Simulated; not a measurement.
# Compressing CsAu: a fit and a missing row

CsAu, Pm-3m, a = 4.275 Å. The structure is a COD entry; whether it is the stable form wasn't checked. The program: r2SCAN, PAW, 500 eV, Γ-centred 6×6×6 mesh on 2 atoms, Gaussian smearing 0.02 eV; no spin polarisation. Symmetry fixes shape and atoms, so the cell is only scaled; pressure is positive in compression.

| V (Å³/atom) | P (GPa) |
| --- | --- |
| 36.717 | 1.01 |
| 37.889 | ? |
| 39.061 | 0.00 |
| 40.233 | -0.38 |
| 41.405 | -0.70 |

Take V0 = 39.061 Å³/atom, fit the third-order Birch–Murnaghan form to the other rows, and predict the missing pressure.

With the Eulerian strain f = ½[(V0/V)^(2/3) − 1] and y = P/[3f(1 + 2f)^(5/2)], the form is the line y = B0 + 1.5 B0 (B0′ − 4) f. Rows (f, y): 0.02106, 14.42; -0.00976, 13.63; -0.01905, 13.50. Means f = -0.002583, y = 13.850; Σ(Δf)² = 0.0008817, ΣΔfΔy = 0.02082; the slope is their ratio. y = 13.91 + 23.61 f GPa, so B0 = 13.9 GPa and B0′ = 4 + 2 × (23.61)/(3 × 13.91) = 5.13. At V = 37.889, f = 0.01026, y = 14.152 and P = 0.46 GPa. The run gave 0.46 GPa, the same to the digits shown.

Spin–orbit coupling is left out, which can shift energies with elements as heavy as these.

Wall-clock times with 2 atoms in the input, where recorded: r2SCAN single point (4 runs), 10 to 11 s each; r2SCAN cell relaxation, 40 s. They ran on one thread of Intel Xeon at 2.5 GHz (Skylake/Cascade Lake). The times give a sense of scale, and aren't a controlled comparison. The hosts were shared, and the program was a development build.
